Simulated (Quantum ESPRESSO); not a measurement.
# PrIn (Pm-3m) in Quantum ESPRESSO: equation of state

Aim: energy against volume of PrIn in PBE, for its equilibrium volume and stiffness.

All numbers are computed with Quantum ESPRESSO 7.5; they aren't measurements. Logs are shortened: lines on timing, memory, paths and dates and some standing lists are left out, and cuts for length are marked.

## Step 1: Starting point

Symmetry: Pm-3m, No. 221, cubic system. The conventional cell has a = 3.899 Å, b = 3.899 Å, c = 3.899 Å, α = 90.00°, β = 90.00°, γ = 90.00°. Around Pr (site symmetry m-3m) lie 8 In at 3.38 Å. In (site symmetry m-3m) has 8 Pr at 3.38 Å as nearest neighbours.

The cell comes from a database or a generator and needn't be the stable form of this composition.

## Step 2: Single point, PBE, collinear spin, ferromagnetic start, 27.85 Å³/atom

pw.in

```
&CONTROL
  calculation = 'scf'
  prefix = 'pwscf'
  outdir = './tmp'
  pseudo_dir = './pseudo'
  tprnfor = .true.
  tstress = .true.
  disk_io = 'nowf'
/
&SYSTEM
  ibrav = 0
  nat = 2
  ntyp = 2
  ecutwfc = 55
  ecutrho = 440
  nbnd = 23
  occupations = 'smearing'
  smearing = 'fd'
  degauss = 0.00367493
  nspin = 2
  starting_magnetization(1) = 0.1538
  starting_magnetization(2) = 0
/
&ELECTRONS
  conv_thr = 4d-10
  electron_maxstep = 120
  mixing_beta = 0.3
/
ATOMIC_SPECIES
Pr   140.9077 Pr.paw.z_13.atompaw.wentzcovitch.v1.2.upf
In   114.8180 In.pbe-dn-rrkjus_psl.0.2.2.UPF
CELL_PARAMETERS angstrom
   3.8191420141    0.0000000000    0.0000000000
   0.0000000000    3.8191420141    0.0000000000
   0.0000000000    0.0000000000    3.8191420141
ATOMIC_POSITIONS crystal
Pr     0.5000000000    0.5000000000    0.5000000000
In     0.0000000000    0.0000000000    0.0000000000
K_POINTS automatic
7 7 7 0 0 0
```

Potentials or basis: SSSP 1.3 efficiency PBE.

Launch:

```bash
> OMP_NUM_THREADS=1 pw.x -in pw.in > pw.out
```

pw.out:

```text
This program is part of the open-source Quantum ESPRESSO suite
     for quantum simulation of materials; please cite
         "P. Giannozzi et al., J. Phys.:Condens. Matter 21 395502 (2009);
         "P. Giannozzi et al., J. Phys.:Condens. Matter 29 465901 (2017);
         "P. Giannozzi et al., J. Chem. Phys. 152 154105 (2020);
     in publications or presentations arising from this work. More details at

     file Pr.paw.z_13.atompaw.wentzcovitch.v1.2.upf: wavefunction(s)  6S 0P 5D 0D 0F renormalized
     file In.pbe-dn-rrkjus_psl.0.2.2.UPF: wavefunction(s)  5S renormalized
     Message from routine setup:
     using ibrav=0 with symmetry is DISCOURAGED, use correct ibrav instead

     G-vector sticks info
     --------------------
     sticks:   dense  smooth     PW     G-vecs:    dense   smooth      PW
     Sum        1829     917    277                58365    20719    3287

     Using Slab Decomposition

     bravais-lattice index     =            0
     lattice parameter (alat)  =       7.2171  a.u.
     unit-cell volume          =     375.9188 (a.u.)^3
     number of atoms/cell      =            2
     number of atomic types    =            2
     number of electrons       =        26.00
     number of Kohn-Sham states=           23
     kinetic-energy cutoff     =      55.0000  Ry
     charge density cutoff     =     440.0000  Ry
     scf convergence threshold =      4.0E-10
     mixing beta               =       0.3000
     number of iterations used =            8  plain     mixing
     Exchange-correlation= PBE
                           (   1   4   3   4   0   0   0)

     celldm(1)=   7.217132  celldm(2)=   0.000000  celldm(3)=   0.000000
     celldm(4)=   0.000000  celldm(5)=   0.000000  celldm(6)=   0.000000

     crystal axes: (cart. coord. in units of alat)
               a(1) = (   1.000000   0.000000   0.000000 )
               a(2) = (   0.000000   1.000000   0.000000 )
               a(3) = (   0.000000   0.000000   1.000000 )

     reciprocal axes: (cart. coord. in units 2 pi/alat)
               b(1) = (  1.000000  0.000000  0.000000 )
               b(2) = (  0.000000  1.000000  0.000000 )
               b(3) = (  0.000000  0.000000  1.000000 )

     PseudoPot. # 1 for Pr read from file:
     Pr.paw.z_13.atompaw.wentzcovitch.v1.2.upf
     Pseudo is Projector augmented-wave + core cor, Zval = 13.0
     Generated using ATOMPAW code
     Shape of augmentation charge: BESSEL
     Using radial grid of 1103 points,  8 beta functions with:
                l(1) =   0
                l(2) =   0
                l(3) =   1
                l(4) =   1
                l(5) =   2
                l(6) =   2
                l(7) =   3
                l(8) =   3
     Q(r) pseudized with 0 coefficients

     PseudoPot. # 2 for In read from file:
     In.pbe-dn-rrkjus_psl.0.2.2.UPF
     Pseudo is Ultrasoft + core correction, Zval = 13.0
     Generated using "atomic" code by A. Dal Corso  v.5.0.99 svn rev. 10869
     Using radial grid of 1241 points,  6 beta functions with:
                l(1) =   0
                l(2) =   0
                l(3) =   1
                l(4) =   1
                l(5) =   2
                l(6) =   2
     Q(r) pseudized with 0 coefficients

     atomic species   valence    mass     pseudopotential
     Pr               13.00   140.90770     Pr( 1.00)
     In               13.00   114.81800     In( 1.00)

     Starting magnetic structure
     atomic species   magnetization
     Pr              0.154
     In              0.000

     48 Sym. Ops., with inversion, found

   Cartesian axes

     site n.     atom                  positions (alat units)
         1        Pr     tau(   1) = (   0.5000000   0.5000000   0.5000000  )
         2        In     tau(   2) = (   0.0000000   0.0000000   0.0000000  )

     number of k points=    20  Fermi-Dirac smearing, width (Ry)=  0.0037
                       cart. coord. in units 2pi/alat
        k(    1) = (   0.0000000   0.0000000   0.0000000), wk =   0.0029155
        k(    2) = (   0.0000000   0.0000000   0.1428571), wk =   0.0174927
        k(    3) = (   0.0000000   0.0000000   0.2857143), wk =   0.0174927
        k(    4) = (   0.0000000   0.0000000   0.4285714), wk =   0.0174927
        k(    5) = (   0.0000000   0.1428571   0.1428571), wk =   0.0349854
        k(    6) = (   0.0000000   0.1428571   0.2857143), wk =   0.0699708
[... 12 lines left out ...]
        k(   19) = (   0.2857143   0.4285714   0.4285714), wk =   0.0699708
        k(   20) = (   0.4285714   0.4285714   0.4285714), wk =   0.0233236

     Dense  grid:    58365 G-vectors     FFT dimensions: (  50,  50,  50)

     Smooth grid:    20719 G-vectors     FFT dimensions: (  36,  36,  36)

     Generating pointlists ...
     new r_m :   0.3572 (alat units)  2.5782 (a.u.) for type    1
     new r_m :   0.3572 (alat units)  2.5782 (a.u.) for type    2

     Initial potential from superposition of free atoms

[... 74 lines left out ...]

          k = 0.0000 0.0000 0.2857 (  2597 PWs)   bands (ev):

   -23.9569  -6.1649  -5.7959  -5.7959  -2.1231  -2.0533  -2.0487  -2.0433
    -2.0433   5.7849  10.4229  11.7719  11.9659  12.0349  12.1280  12.1280
    12.5879  12.6897  12.6897  13.5326  13.5326  15.6388  16.1919

          k = 0.0000 0.0000 0.4286 (  2593 PWs)   bands (ev):

   -23.9448  -6.3476  -5.7879  -5.7879  -2.1185  -2.0510  -2.0351  -2.0351
    -2.0035   6.8520   8.9655  11.9594  11.9609  12.0746  12.2299  12.2299
    12.5186  12.7106  12.7106  12.8685  12.8685  16.2288  17.1155

          k = 0.0000 0.1429 0.1429 (  2588 PWs)   bands (ev):

   -23.9653  -5.9295  -5.9006  -5.7995  -2.1158  -2.0926  -2.0649  -2.0539
    -2.0437   5.2602  11.4698  11.5833  11.9429  11.9556  12.0543  12.1023
    12.6364  12.6692  12.6769  13.7221  14.3618  15.7420  16.0905
[... 69 lines left out ...]
   -23.9155  -6.0831  -6.0751  -6.0751  -2.1015  -2.0535  -2.0535  -2.0113
    -2.0113   6.9327  10.8186  10.8186  11.5943  12.0504  12.0987  12.0987
    12.7593  12.8682  12.8682  13.0953  14.2244  14.2244  16.0223

          k = 0.2857 0.2857 0.4286 (  2576 PWs)   bands (ev):

   -23.9041  -6.2428  -6.0652  -6.0498  -2.1051  -2.0631  -2.0329  -2.0140
    -1.9731   7.2886  10.2657  10.4420  11.6642  12.0970  12.1087  12.1154
    12.7882  12.8392  12.8537  13.7922  14.1893  14.6847  15.5653

          k = 0.2857 0.4286 0.4286 (  2571 PWs)   bands (ev):

   -23.8927  -6.2224  -6.2212  -6.0419  -2.0825  -2.0529  -2.0391  -1.9957
    -1.9545   7.5579  10.0840  10.1698  11.4340  12.1150  12.1192  12.1271
    12.8097  12.8352  12.8540  13.3560  14.2582  15.8383  15.8856

          k = 0.4286 0.4286 0.4286 (  2551 PWs)   bands (ev):

   -23.8813  -6.2117  -6.2117  -6.2076  -2.0473  -2.0272  -2.0272  -1.9543
    -1.9543   8.2600   9.6770   9.6770  10.6075  12.1292  12.1292  12.1292
    12.6189  12.8153  12.8306  12.8306  16.3346  16.3346  16.4503

 ------ SPIN DOWN ----------

          k = 0.0000 0.0000 0.0000 (  2553 PWs)   bands (ev):

   -22.9091  -4.9586  -4.9586  -4.9586  -2.1262  -2.1262  -2.0507  -2.0507
    -2.0507   4.8866  12.1389  12.1389  13.5687  13.5687  13.5687  13.6020
    13.6020  13.6020  14.3837  16.3836  16.3836  16.3838  16.6825

          k = 0.0000 0.0000 0.1429 (  2573 PWs)   bands (ev):

   -22.9021  -5.0787  -4.9558  -4.9558  -2.1239  -2.0998  -2.0495  -2.0439
    -2.0439   5.1813  11.9634  12.2214  13.5003  13.5481  13.5559  13.5559
    13.5924  13.5924  14.3771  15.2203  15.2203  15.9480  16.7044

          k = 0.0000 0.0000 0.2857 (  2597 PWs)   bands (ev):

   -22.8863  -5.3337  -4.9495  -4.9495  -2.1187  -2.0468  -2.0417  -2.0279
    -2.0279   5.9770  10.7928  12.4356  13.3839  13.3839  13.4832  13.6263
    13.6263  13.6436  14.3625  14.3660  14.3660  16.3278  16.7541

          k = 0.0000 0.0000 0.4286 (  2593 PWs)   bands (ev):

   -22.8735  -5.5255  -4.9445  -4.9445  -2.1145  -2.0446  -2.0147  -2.0147
    -1.9959   7.0192   9.3024  12.6589  13.1166  13.1166  13.3917  13.6546
    13.6546  13.7852  14.0767  14.0767  14.3511  16.7944  17.7415

          k = 0.0000 0.1429 0.1429 (  2588 PWs)   bands (ev):

   -22.8952  -5.0887  -5.0528  -4.9502  -2.1109  -2.0867  -2.0582  -2.0432
    -2.0329   5.4529  12.0211  12.1078  13.1595  13.5506  13.5595  13.5643
    13.5937  13.6724  14.3546  14.6362  15.0062  16.2842  16.5903
[... 69 lines left out ...]
   -22.8428  -5.2422  -5.2393  -5.2393  -2.0931  -2.0381  -2.0381  -2.0031
    -2.0031   7.0880  11.1148  11.1148  12.6173  13.6909  13.7313  13.7313
    13.7851  13.7851  13.9128  14.5738  14.9850  14.9850  16.5169

          k = 0.2857 0.2857 0.4286 (  2576 PWs)   bands (ev):

   -22.8307  -5.4111  -5.2326  -5.2063  -2.0941  -2.0476  -2.0157  -2.0014
    -1.9680   7.4348  10.5424  10.7175  13.0883  13.7126  13.7179  13.7493
    13.7829  13.8270  13.8462  14.8576  14.9802  15.4123  16.1051

          k = 0.2857 0.4286 0.4286 (  2571 PWs)   bands (ev):

   -22.8188  -5.3908  -5.3900  -5.2048  -2.0652  -2.0321  -2.0140  -1.9914
    -1.9507   7.7069  10.3430  10.4272  12.4180  13.7438  13.7532  13.7711
    13.7888  13.8508  13.8511  14.9219  15.0537  16.3955  16.4761

          k = 0.4286 0.4286 0.4286 (  2551 PWs)   bands (ev):

   -22.8069  -5.3844  -5.3844  -5.3775  -2.0223  -1.9985  -1.9985  -1.9507
    -1.9507   8.4249   9.9255   9.9255  11.0047  13.7540  13.7683  13.7683
    13.8643  13.8665  13.8665  14.7885  16.9909  16.9909  17.0203

     the Fermi energy is    12.0913 ev

!    total energy              =    -653.24716817 Ry
     estimated scf accuracy    <          8.9E-11 Ry
     smearing contrib. (-TS)   =      -0.00762941 Ry
     internal energy E=F+TS    =    -653.23953876 Ry

     The total energy is F=E-TS. E is the sum of the following terms:
     one-electron contribution =     -52.64577609 Ry
     hartree contribution      =      49.21440954 Ry
     xc contribution           =     -59.86048320 Ry
     ewald contribution        =    -170.43623857 Ry
     one-center paw contrib.   =    -419.51145044 Ry

     total magnetization       =     2.61 Bohr mag/cell
     absolute magnetization    =     2.61 Bohr mag/cell

     convergence has been achieved in  20 iterations

     Forces acting on atoms (cartesian axes, Ry/au):

     atom    1 type  1   force =     0.00000000    0.00000000    0.00000000
     atom    2 type  2   force =     0.00000000    0.00000000    0.00000000

     Total force =     0.000000     Total SCF correction =     0.000000

     Computing stress (Cartesian axis) and pressure

          total   stress  (Ry/bohr**3)                   (kbar)     P=       29.64
   0.00020146   0.00000000   0.00000000           29.64        0.00        0.00
   0.00000000   0.00020146   0.00000000            0.00       29.64        0.00
   0.00000000   0.00000000   0.00020146            0.00        0.00       29.64

=------------------------------------------------------------------------------=
   JOB DONE.
=------------------------------------------------------------------------------=
```

Run time: 2.9 min. Hardware: 1 thread of Arm Neoverse V1, shared host; peak memory 0.64 GiB.

What came out:

```yaml
Free_energy: -8887.8805 eV
Pressure: 3.0 GPa
Band_gap_on_the_k_mesh: none (metal or under the smearing width)
Net_moment: 2.61 μB per cell
Absolute_moment: 2.61 μB per cell
Site_moments: Pr +2.31; In +0.04 μB
Valence_electrons_inside_the_program's_atomic_spheres: Pr 10.89; In 11.99
```

Caveat: the magnetic or orbital state may not be the lowest; spin-orbit coupling is left out, which moves the levels of the heavy elements; without U or exact exchange the f levels are misplaced, which can close gaps and shift moments and volumes.

## Step 3: Single point, PBE, collinear spin, ferromagnetic start, 28.45 Å³/atom

Changes to pw.in since step 2:

```diff
@@ -32,5 +32,5 @@
 CELL_PARAMETERS angstrom
-   3.8191420141    0.0000000000    0.0000000000
-   0.0000000000    3.8191420141    0.0000000000
-   0.0000000000    0.0000000000    3.8191420141
+   3.8460382666    0.0000000000    0.0000000000
+   0.0000000000    3.8460382666    0.0000000000
+   0.0000000000    0.0000000000    3.8460382666
 ATOMIC_POSITIONS crystal
```

Potentials or basis: SSSP 1.3 efficiency PBE.

Launch:

```bash
> OMP_NUM_THREADS=1 pw.x -in pw.in > pw.out
```

Wall time 2.5 min (1 thread of Arm Neoverse V1, shared host); peak memory 0.64 GiB.

The run converged. Its results:

* Free energy: -8887.8985 eV
* Pressure: 1.8 GPa
* Band gap on the k mesh: none (metal or under the smearing width)
* Net moment: 2.64 μB per cell
* Absolute moment: 2.64 μB per cell
* Site moments: Pr +2.33; In +0.04 μB
* Valence electrons inside the program's atomic spheres: Pr 10.91; In 12.01

Caveat: the magnetic or orbital state may not be the lowest; spin-orbit coupling is left out, which moves the levels of the heavy elements; without U or exact exchange the f levels are misplaced, which can close gaps and shift moments and volumes.

## Step 4: Single point, PBE, collinear spin, ferromagnetic start, 29.04 Å³/atom

Changes to pw.in since step 3:

```diff
@@ -32,5 +32,5 @@
 CELL_PARAMETERS angstrom
-   3.8460382666    0.0000000000    0.0000000000
-   0.0000000000    3.8460382666    0.0000000000
-   0.0000000000    0.0000000000    3.8460382666
+   3.8725635066    0.0000000000    0.0000000000
+   0.0000000000    3.8725635066    0.0000000000
+   0.0000000000    0.0000000000    3.8725635066
 ATOMIC_POSITIONS crystal
```

Launch:

```bash
> OMP_NUM_THREADS=1 pw.x -in pw.in > pw.out
```

Wall time 2.6 min (1 thread of Arm Neoverse V1, shared host); peak memory 0.66 GiB.

It converged, with:

* Free energy: -8887.9085 eV
* Pressure: 0.8 GPa
* Band gap on the k mesh: none (metal or under the smearing width)
* Net moment: 2.67 μB per cell
* Absolute moment: 2.67 μB per cell
* Site moments: Pr +2.35; In +0.04 μB
* Valence electrons inside the program's atomic spheres: Pr 10.93; In 12.03

Caveat: the magnetic or orbital state may not be the lowest; spin-orbit coupling is left out, which moves the levels of the heavy elements; without U or exact exchange the f levels are misplaced, which can close gaps and shift moments and volumes.

## Step 5: Single point, PBE, collinear spin, ferromagnetic start, 29.63 Å³/atom

Changes to pw.in since step 4:

```diff
@@ -32,5 +32,5 @@
 CELL_PARAMETERS angstrom
-   3.8725635066    0.0000000000    0.0000000000
-   0.0000000000    3.8725635066    0.0000000000
-   0.0000000000    0.0000000000    3.8725635066
+   3.8987302700    0.0000000000    0.0000000000
+   0.0000000000    3.8987302700    0.0000000000
+   0.0000000000    0.0000000000    3.8987302700
 ATOMIC_POSITIONS crystal
```

Launch:

```bash
> OMP_NUM_THREADS=1 pw.x -in pw.in > pw.out
```

Run time: 2.8 min. Hardware: 1 thread of Arm Neoverse V1, shared host; peak memory 0.67 GiB.

The run converged. Its results:

| Item | Value |
| --- | --- |
| Free energy | -8887.9115 eV |
| Pressure | -0.1 GPa |
| Band gap on the k mesh | none (metal or under the smearing width) |
| Net moment | 2.69 μB per cell |
| Absolute moment | 2.69 μB per cell |
| Site moments | Pr +2.37; In +0.05 μB |
| Valence electrons inside the program's atomic spheres | Pr 10.94; In 12.05 |

Caveat: the magnetic or orbital state may not be the lowest; spin-orbit coupling is left out, which moves the levels of the heavy elements; without U or exact exchange the f levels are misplaced, which can close gaps and shift moments and volumes.

## Step 6: Single point, PBE, collinear spin, ferromagnetic start, 30.22 Å³/atom

Changes to pw.in since step 5:

```diff
@@ -32,5 +32,5 @@
 CELL_PARAMETERS angstrom
-   3.8987302700    0.0000000000    0.0000000000
-   0.0000000000    3.8987302700    0.0000000000
-   0.0000000000    0.0000000000    3.8987302700
+   3.9245504282    0.0000000000    0.0000000000
+   0.0000000000    3.9245504282    0.0000000000
+   0.0000000000    0.0000000000    3.9245504282
 ATOMIC_POSITIONS crystal
```

Potentials or basis: SSSP 1.3 efficiency PBE.

Launch:

```bash
> OMP_NUM_THREADS=1 pw.x -in pw.in > pw.out
```

Run time: 3.6 min. Hardware: 1 thread of Arm Neoverse V1, shared host; peak memory 0.68 GiB.

It converged, with:

```
Free energy                                           : -8887.9081 eV
Pressure                                              : -0.9 GPa
Band gap on the k mesh                                : none (metal or under the smearing width)
Net moment                                            : 2.71 μB per cell
Absolute moment                                       : 2.71 μB per cell
Site moments                                          : Pr +2.39; In +0.05 μB
Valence electrons inside the program's atomic spheres : Pr 10.96; In 12.07
```

Caveat: the magnetic or orbital state may not be the lowest; spin-orbit coupling is left out, which moves the levels of the heavy elements; without U or exact exchange the f levels are misplaced, which can close gaps and shift moments and volumes.

## Step 7: Single point, PBE, collinear spin, ferromagnetic start, 30.82 Å³/atom

Changes to pw.in since step 6:

```diff
@@ -32,5 +32,5 @@
 CELL_PARAMETERS angstrom
-   3.9245504282    0.0000000000    0.0000000000
-   0.0000000000    3.9245504282    0.0000000000
-   0.0000000000    0.0000000000    3.9245504282
+   3.9500352360    0.0000000000    0.0000000000
+   0.0000000000    3.9500352360    0.0000000000
+   0.0000000000    0.0000000000    3.9500352360
 ATOMIC_POSITIONS crystal
```

Launch:

```bash
> OMP_NUM_THREADS=1 pw.x -in pw.in > pw.out
```

Run time: 2.9 min. Hardware: 1 thread of Arm Neoverse V1, shared host; peak memory 0.7 GiB.

Results (log left out):

- Free energy: -8887.8989 eV
- Pressure: -1.6 GPa
- Band gap on the k mesh: none (metal or under the smearing width)
- Net moment: 2.74 μB per cell
- Absolute moment: 2.74 μB per cell
- Site moments: Pr +2.41; In +0.05 μB
- Valence electrons inside the program's atomic spheres: Pr 10.98; In 12.09

Caveat: the magnetic or orbital state may not be the lowest; spin-orbit coupling is left out, which moves the levels of the heavy elements; without U or exact exchange the f levels are misplaced, which can close gaps and shift moments and volumes.

## Step 8: Equation of state, PBE, collinear spin, ferromagnetic start

Potentials or basis: SSSP 1.3 efficiency PBE.

This step only gathers the single runs of the series.

Results:

* Equilibrium volume: 29.60 Å³/atom
* Bulk modulus: 43 GPa
* Pressure derivative of the bulk modulus: 4.3

Energy against volume, from the lowest point:
| volume (Å³/atom) | energy (meV/atom) |
| --- | --- |
| 27.853 | 15.50 |
| 28.445 | 6.52 |
| 29.038 | 1.48 |
| 29.631 | 0.00 |
| 30.223 | 1.72 |
| 30.816 | 6.30 |

Caveat: the magnetic or orbital state may not be the lowest; spin-orbit coupling is left out, which moves the levels of the heavy elements; without U or exact exchange the f levels are misplaced, which can close gaps and shift moments and volumes. The state reached can hang on the start; a lower one may exist.
